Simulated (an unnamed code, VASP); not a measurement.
# CuO: VASP beside the unnamed code

The input INCAR:

```
SYSTEM = CuO
PREC     = Accurate       ! precision mode
ENCUT    = 520            ! plane-wave cutoff, eV
EDIFF    = 1E-7           ! SCF threshold, eV
ISMEAR   = -1             ! smearing method
SIGMA    = 0.05           ! smearing width, eV
LREAL    = .FALSE.        ! projectors in reciprocal space
LASPH    = .TRUE.         ! aspherical terms in the spheres
NELM     = 80             ! most SCF steps
ALGO     = Normal         ! electronic algorithm
ISIF     = 2              ! what is computed and relaxed
LWAVE    = .FALSE.        ! write WAVECAR
LCHARG   = .FALSE.        ! write CHGCAR
GGA      = PE             ! functional
NBANDS   = 44             ! bands
```

Contents of KPOINTS:

```
Automatic mesh
0
G
  9 5 5
  0 0 0
```

Contents of POSCAR:

```
CuO
1.0
    2.3418500000     -1.7113000000      0.0000000000
   -1.4918200000     -1.7113000000     -5.0578700000
    2.3418500000      5.1339000000      0.0000000000
Cu O
4 4
Direct
    0.3213271600      0.9565765600      0.2905417800
    0.6786728400      0.0434234400      0.7094582200
    0.3225567000      0.5218645100      0.6836463300
    0.6774433000      0.4781354900      0.3163536700
    0.4176716400      0.7073204800      0.0098998500
    0.4139283600      0.7926795200      0.6585001500
    0.2249395900      0.3481680500      0.0734239800
    0.9434604100      0.1518319500      0.2581760200
```

input.yaml

```yaml
crystal:
  lattice:
    - [2.34185, -1.7113, 0.0]
    - [-1.49182, -1.7113, -5.05787]
    - [2.34185, 5.1339, 0.0]
  atoms:
    - { symbol: Cu, position: [0.32132716, 0.95657656, 0.29054178] }
    - { symbol: Cu, position: [0.67867284, 0.04342344, 0.70945822] }
    - { symbol: Cu, position: [0.3225567, 0.52186451, 0.68364633] }
    - { symbol: Cu, position: [0.6774433, 0.47813549, 0.31635367] }
    - { symbol: O, position: [0.41767164, 0.70732048, 0.00989985] }
    - { symbol: O, position: [0.41392836, 0.79267952, 0.65850015] }
    - { symbol: O, position: [0.22493959, 0.34816805, 0.07342398] }
    - { symbol: O, position: [0.94346041, 0.15183195, 0.25817602] }
hamiltonian:
  xc: pbe
  pseudopotentials: { kind: paw }
kpoints:
  mp_grid: { grid: [9, 5, 5] }
scf:
  occupations: { method: fermi_dirac, width: 0.05 }
output:
  forces: true
  stress: true
  eigenvalues: true
```

Alike in both runs: task single point; functional PBE; k mesh 9 × 5 × 5; occupations fermi-dirac, width 0.05 eV; no spin polarisation.

|  | VASP | unnamed code |
| --- | --- | --- |
| version | VASP 6.6.1 | unnamed code |
| potentials or method | VASP PAW PBE potentials, release 64 (Cu, O) | unnamed-code PAW |
| plane-wave cutoff (eV) | 520 | 420 |
| valence electrons in the cell | 68 | 100 |

The unnamed code gave:

| Quantity | Value |
| --- | --- |
| gap on the k mesh at the Fermi level (eV) | none |
| rms of the force components (eV/Å) | 4.866 |

Task: Which values does VASP return?

Result: gap on the k mesh at the Fermi level (eV): none; rms of the force components (eV/Å): 4.920.

Atom by atom the forces differ by 0.093 eV/Å (rms over components). A gap of «none» marks a metal or a gap that the smearing closes. The two sets of potentials don't hold the same shells in valence.

Caveats: the run has no spin polarisation; semilocal functionals often make such compounds metallic where correlation or magnetic order opens a gap, which also shifts bond lengths; forces of over 1 eV/Å show positions far from the minimum, so gaps and moduli don't describe the material at rest.

How long it took:

- unnamed code: 17 s of wall time on 4 threads of an Arm Neoverse V1, started by `dft run input.yaml --threads 4 --pin off --max-ram 11264MiB --backend cpu --events-out ev --progress --plain --runs-dir out`.

Each time is that of a single run on a host shared with other jobs, which can slow it. A run may also have computed things that aren't shown. The unnamed code was a development build.
